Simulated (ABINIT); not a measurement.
SnPt:

```
Pt Sn
1.0
     4.10140    0.00000    0.00000
    -2.05070    3.55192    0.00000
     0.00000    0.00000    5.44050
Pt Sn
2 2
Direct
  0.00000 0.00000 0.50000
  0.00000 0.00000 0.00000
  0.66667 0.33333 0.75000
  0.33333 0.66667 0.25000
```

* Program: ABINIT 10.8.3 (patched build)
* Task: relaxation of cell and atoms
* Functional: PBE
* Dispersion: D3(BJ)
* Potentials or basis: JTH PAW PBE v2.0
* Cutoff: 599 eV
* k mesh: 5 × 5 × 3
* Occupations: fermi-dirac, width 0.05 eV
* Spin: no spin polarisation

At the start: pressure 3.1 GPa; volume 19.81 Å³/atom.

Problem. Where does the relaxation end?

Solution. Over 5 steps the energy falls by 4.0 meV/atom and the volume is 20.25 Å³/atom (+2.2 %); space group P6_3/mmc (No. 194, to 0.05 Å).

The path:
| step | energy change (eV) | largest force (eV/Å) | pressure (GPa) | volume (Å³) |
| --- | --- | --- | --- | --- |
| 1 | 0.0000 | 0.0000 | 3.07 | 79.26 |
| 2 | -0.0110 | 0.0000 | 1.66 | 80.00 |
| 3 | -0.0160 | 0.0000 | 0.08 | 80.91 |
| 4 | -0.0160 | 0.0000 | 0.00 | 80.96 |
| 5 | -0.0161 | 0.0000 | -0.04 | 80.99 |

Final structure:
```
Pt Sn
1.0
     4.13205    0.00000    0.00000
    -2.06602    3.57846    0.00000
     0.00000    0.00000    5.47744
Pt Sn
2 2
Direct
  0.00000 0.00000 0.50000
  0.00000 0.00000 0.00000
  0.66667 0.33333 0.75000
  0.33333 0.66667 0.25000
```

Caveat: the k mesh is coarse (spacing up to 0.38 Å⁻¹), so the values aren't converged; pairwise dispersion overbinds metals, which lowers pressure and volume.

Time and hardware: the PBE+D3(BJ) cell relaxation behind this (4 atoms in its input) took 2 min (wall time) on one thread of AMD EPYC 9R45 (Zen 5). The command was `abinit run.abi > log 2>&1`. The host was shared with other jobs.
